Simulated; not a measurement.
Relax this structure to zero stress and force, keeping its symmetry:

```yaml
crystal:
  lattice:
    - [3.01509, 1.74076, 2.42004]
    - [-3.01509, 1.74076, 2.42004]
    - [0.00000, -3.48153, 2.42004]
  atoms:
    - { symbol: Ni, position: [0.50000, 0.25000, 0.75000] }
    - { symbol: Ni, position: [0.75000, 0.50000, 0.25000] }
    - { symbol: Ni, position: [0.25000, 0.75000, 0.50000] }
    - { symbol: Se, position: [0.25000, 0.25000, 0.25000] }
    - { symbol: Se, position: [0.75000, 0.75000, 0.75000] }
```

These are results of DFT r2SCAN, scalar-relativistic, plane waves, PAW, not measurements.

Cutoff 500 eV; k points 9×9×9 on the computed 5-atom cell (Γ-centred); Gaussian smearing, width 0.10 eV; no spin polarisation.

What does it relax to?

The volume decreases by 0.38 Å³/atom to 14.86 Å³/atom, and the energy falls by 5.6 meV/atom. Final structure:
Space group R32:H (No. 155). a = 5.978 Å, b = 5.978 Å, c = 7.204 Å, α = 90.00°, β = 90.00°, γ = 120.00°
| atom | site | symmetry | x | y | z |
| --- | --- | --- | --- | --- | --- |
| Ni | 9e | .2 | 0.0000 | 0.7527 | 0.5000 |
| Se | 6c | 3. | 0.0000 | 0.0000 | 0.2426 |

Course of the relaxation (steps run on the plane waves of an earlier cell, and the basis is chosen afresh near the end, so energy and pressure can step there; trial steps that raised the energy were taken back; energies are free energies):

| step | E − E_final (meV/atom) | largest force component (eV/Å) | P (GPa) | V (Å³/atom) |
| --- | --- | --- | --- | --- |
| 1 | 5.6 | 0.307 | -1.85 | 15.24 |
| 2 | 1.1 | 0.161 | -0.61 | 15.00 |
| 3 | -0.2 | 0.023 | 0.18 | 14.85 |
| 4 | -0.2 | 0.019 | -0.18 | 14.88 |
| 5 | -0.2 | 0.000 | 0.01 | 14.86 |
| 6 | 0.0 | 0.000 | -0.01 | 14.86 |

Cost: 1 run of about 10 core-minutes, on Arm Neoverse V1 (shared hosts).